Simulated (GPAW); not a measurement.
Runs of GPAW 26.7.0 on GaAs. The structure is hexagonal, space group P6_3mc (No. 186). Conventional cell: a = 3.994 Å, b = 3.994 Å, c = 6.586 Å, α = 90.00°, β = 90.00°, γ = 120.00°. As (site symmetry 3m) is surrounded by 4 Ga at 2.45 to 2.46 Å. Ga (site symmetry 3m) is surrounded by 4 As at 2.45 to 2.46 Å. Measurements of this composition are mostly on another form, of space group No. 216.

```csv
task,level,potentials or basis,spin,cell,optimizer,fmax,max steps,band path,band points,gap on the mesh (eV),pressure (GPa),relaxed volume (Å³/atom),largest force (eV/Å)
relaxation of cell and atoms,SCAN+D4,"GPAW PAW data sets (gpaw-data 1.2.1), pw",off,relaxed,BFGS,0.02 eV/Å,100,-,-,0.84,0.0,(b),0.02
relaxation of cell and atoms,PBEint,"PAW data sets generated in the run's folder for this functional, pw",off,relaxed,LBFGS,0.02 eV/Å,40,-,-,0.37,0.0,23.29,0.01
band structure,r4SCAN,"GPAW PAW data sets (gpaw-data 1.2.1), pw","SOC, no magnetisation",as given,-,-,-,"GMKGALHA,LM,KH",100,(a),0.0,-,-
band structure,r2SCAN,"GPAW PAW data sets (gpaw-data 1.2.1), pw","SOC, no magnetisation",as given,-,-,-,"GMKGALHA,LM,KH",80,0.90,0.5,-,0.02
relaxation of cell and atoms,r4SCAN,"GPAW PAW data sets (gpaw-data 1.2.1), pw",off,relaxed,BFGS,0.02 eV/Å,60,-,-,0.83,0.0,22.75,0.01
relaxation of cell and atoms,M06-L,"GPAW PAW data sets (gpaw-data 1.2.1), pw",off,relaxed,BFGS,0.02 eV/Å,40,-,-,0.62,0.0,23.84,0.02
```

Alike in all rows: k mesh 6 × 6 × 3; cutoff (eV) 600; smearing fermi-dirac 0.05 eV.

Q: Estimate the missing entries.

A: (a) 0.72; (b) 22.60.

Caveats: the PAW data sets were made with another functional, which shifts forces and pressure a little (some runs); the real-space grid changes only in steps as the cell moves (some runs); spin-orbit coupling was added after a scalar SCF, so levels and gaps hold it while energy, forces, pressure and moments don't (some runs); this program's spin-orbit splittings come out too wide for heavy elements (some runs); an odd mesh through Γ misses points on the zone boundary, where band edges often lie (some runs); the forces don't sum to zero, a sign of grid noise (some runs).

A k mesh can miss the band edges, and rows without SOC leave out spin-orbit coupling on As, Ga.

Runs at the PBE level aren't shown here.

Wall time of the runs with 4 atoms in the input: PBEint cell relaxation, 90 s; r2SCAN band structure, 3 min; r4SCAN band structure, 3.7 min; SCAN+D4 cell relaxation, 5.3 min; r4SCAN cell relaxation, 7.9 min; M06-L cell relaxation, 12 min. They ran on one thread of Arm Neoverse V1 or Arm Neoverse V2. This isn't a like-for-like benchmark. The hosts were shared with other jobs.
